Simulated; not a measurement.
ZrN, space group P6_3/mmc, a phonon calculation by linear response

Computed with the Python package of the program (0.2.0).

`zrn_dfpt.py`:
```python
"""Zone-centre and zone-boundary phonons of ZrN by linear response."""

from pathlib import Path
import warnings

import dft
import numpy as np
from pymatgen.core import Lattice, Structure
from pymatgen.io.ase import AseAtomsAdaptor


def main() -> None:
    warnings.simplefilter("ignore", dft.DeckWarning)

    pmg_structure = Structure(
        Lattice([[3.187246, 0.0, 0.0], [-1.593623, 2.760236, 0.0], [0.0, 0.0, 5.490171]]),
        ["Zr", "Zr", "N", "N"],
        [
            [1 / 3, 2 / 3, 0.25],
            [2 / 3, 1 / 3, 0.75],
            [0.0, 0.0, 0.0],
            [0.0, 0.0, 0.5],
        ],
    )
    structure = dft.Crystal.from_ase(AseAtomsAdaptor.get_atoms(pmg_structure))

    job = (
        structure.calculation()
        .pseudopotentials("paw")
        .functional("pbesol", dispersion="D4")
        .basis(450)
        .occupations("Marzari-Vanderbilt")
        .kpoints(12, 12, 6)
        .phonons("dfpt")
    )
    outcome = job.run(threads=1, runs_dir="runs")
    ph = outcome.phonons

    print("Gamma modes (1/cm):", " ".join(f"{w:.1f}" for w in ph.gamma_omega_inv_cm))
    print("in meV:", " ".join(f"{w * 0.1239842:.2f}" for w in ph.gamma_omega_inv_cm))


if __name__ == "__main__":
    main()
```

```console
$ python zrn_dfpt.py
Gamma modes (1/cm): 0.0 0.0 0.0 157.4 168.0 168.0 400.5 400.5 438.5 463.5 463.5 612.9
in meV: 0.00 0.00 0.00 19.52 20.83 20.83 49.65 49.65 54.37 57.46 57.46 75.99
```

What to keep in mind:
- No spin polarisation was allowed.
- The cell isn't relaxed first, so the values belong to this volume.
- Dispersion corrections can be off by several per cent in the lattices of metals, and by several GPa in the pressure at a fixed cell.
- This cell is a computed structure, which may not be the phase found in nature.
- The structure is taken as given; imaginary modes can come from an unrelaxed or unstable start. Phonons of metals also depend on mesh and smearing.
- Finished in 3.7 min on 1 thread of Arm Neoverse N1, with other jobs on the host, peak memory 1.3 GiB.
